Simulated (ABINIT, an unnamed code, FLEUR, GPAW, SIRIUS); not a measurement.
## RbAu: 5 runs at one level of theory

```
Au Rb
1.0
     4.09800    0.00000    0.00000
     0.00000    4.09800    0.00000
     0.00000    0.00000    4.09800
Au Rb
1 1
Direct
  0.00046 0.00091 0.99898
  0.49889 0.50200 0.49060
```

Atoms were shifted at random by some hundredths of an Å from the given cell, which wasn't relaxed again for these runs.

Alike in all runs: task single point; functional PBEsol; k mesh 7 × 7 × 7; occupations fermi-dirac, width 0.05 eV; no spin polarisation; no spin-orbit coupling. Pressure is positive in compression and, in plane waves, holds the error of the finite cutoff.

| program and potentials | plane-wave cutoff (eV) | notes | pressure (GPa) | energy over the undisturbed cell (meV/atom) |
| --- | --- | --- | --- | --- |
| ABINIT, PseudoDojo NC SR PBEsol v0.4.1 standard | 1034 | 14 valence electrons an atom on average | -0.80 | 0.29 |
| GPAW, PAW data sets generated for this functional | 600 | 10 valence electrons an atom on average | -0.73 | 0.29 |
| FLEUR, all-electron, FLAPW | - | - | - | 0.29 |
| unnamed code, all-electron LAPW, scalar-relativistic | - | - | ? | - |
| SIRIUS, PseudoDojo 0.4.1 PBEsol standard (scalar relativistic) | 1054 | 14 valence electrons an atom on average | -0.80 | - |

Problem. Estimate from the other rows what the run with the unnamed code, all-electron LAPW, scalar-relativistic gave.

Solution. Pressure -0.79 GPa. The other rows, which needn't bracket it: pressure -0.80 to -0.73; energy over the undisturbed cell 0.29.

Wall times with 2 atoms in the input: PBEsol single point in the unnamed code, 74 s on one thread. The hosts were shared, and the unnamed code was a development build.
